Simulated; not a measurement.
SCF questions for Si

The cell (2 atoms) is Si as an experimental structure (space group Fd-3m). Source: COD entry 4104917, which need not be the ambient phase.

```
CELL_PARAMETERS angstrom
0.00000 2.71544 2.71544
2.71544 0.00000 2.71544
2.71544 2.71544 0.00000
ATOMIC_POSITIONS crystal
Si 0.75000 0.75000 0.75000
Si 0.50000 0.50000 0.50000
```

Site labels below count the atoms in this order, from 1.

Theory: DFT, r2SCAN, PAW, plane waves, scalar-relativistic.

```json
{
 "Plane-wave cutoff": "500 eV",
 "k-point mesh": "10×10×10 (Γ-centred)",
 "Occupations": "Fermi–Dirac smearing, 0.1 eV",
 "Valence electrons": "8",
 "Spin": "off"
}
```

The starting density is a sum of atomic densities corrected by a trained network, so it is already close to self-consistency.

Gaps of semilocal functionals run low against measured ones.

Default run: converged in 6 iterations, with a gap of 0.77 eV on the k-mesh. The search for lower states is off, and runs that name a mixer don't switch to direct minimisation.

(1) Outcome with Fermi–Dirac width 0.001 eV, no switch to direct minimisation (limit 100 iterations)?

(2) What happens with Anderson, β 0.02, history 2, no preconditioner (limit 100 iterations)?

(3) Change to density-residual threshold 1e-11 eV. Does it converge, and to what?

(4) Rank these settings by the iterations they needed, fewest first.
A. Anderson, β 0.02, history 2, no preconditioner
B. linear mixing, β 1.0, Kerker
C. linear mixing, β 0.2, no preconditioner

Results:

(1) Converged in 6 iterations: free energy unchanged, zero-width estimate shifted by -0.1 meV/atom.

(2) Converged in 81 iterations: the same free energy.

(3) Converged in 7 iterations: the same free energy.

(4) B (6), C (24), A (81).

Timing: 6 timed runs behind this (inputs of 2 atoms) needed 1.5 to 8.2 s of wall time each (median 1.6 s), on 2 threads of Arm Neoverse V1. Launch command: `dft run input.yaml --threads 2 --pin off --max-ram 5120MiB --backend cpu --events-out ev --progress --plain --runs-dir out`. The hosts were shared, so the times are rough. The program was a development build.
